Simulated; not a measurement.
Write the native input for the program that does the following.

```yaml
Task: single point
Functional: PBEsol
Potentials_or_basis: built-in PAW
Cutoff: "420 eV (not typed: the program's choice for these potentials)"
k_mesh: 9 × 9 × 9
Occupations: fermi-dirac, width 0.05 eV
Spin: no spin polarisation
```

Crystal: ZrS.

```xyz
2
Lattice="0.0000 2.6250 2.6250 2.6250 0.0000 2.6250 2.6250 2.6250 0.0000" Properties=species:S:1:pos:R:3 pbc="T T T"
Zr    0.0001   -0.0236    0.0543
S     2.5906    2.6158    2.6113
```

The cell isn't the ideal one: atoms moved at random, drawn with an rms of 0.05 Å.

These files were run (other wordings do the same):

input.yaml

```yaml
crystal:
  lattice:
    - [0.0, 2.625, 2.625]
    - [2.625, 0.0, 2.625]
    - [2.625, 2.625, 0.0]
  atoms:
    - { symbol: Zr, position: [0.005833, 0.014838, -0.014813] }
    - { symbol: S, position: [0.502199, 0.492595, 0.49429] }
hamiltonian:
  xc: pbesol
  pseudopotentials: { kind: paw }
kpoints:
  mp_grid: { grid: [9, 9, 9] }
scf:
  occupations: { method: fermi_dirac, width: 0.05 }
output:
  forces: true
  stress: true
  eigenvalues: true
```

Potentials or basis: built-in PAW.

Command:

```bash
$ dft run input.yaml --threads 2 --pin off --max-ram 5632MiB --backend cpu --events-out ev --progress --plain --runs-dir out
```

It gave:

- Pressure: -6.1 GPa
- Largest force: 0.349 eV/Å
- Band gap on the k mesh: none (metal or under the smearing width)

Caveat: the PAW data sets come from PBE, with cores solved anew for the run's functional, which leaves a small shift of forces and pressure.

Run time: 8.8 s on 2 threads of Arm Neoverse V2, with other jobs on the host, peak memory 0.52 GiB.
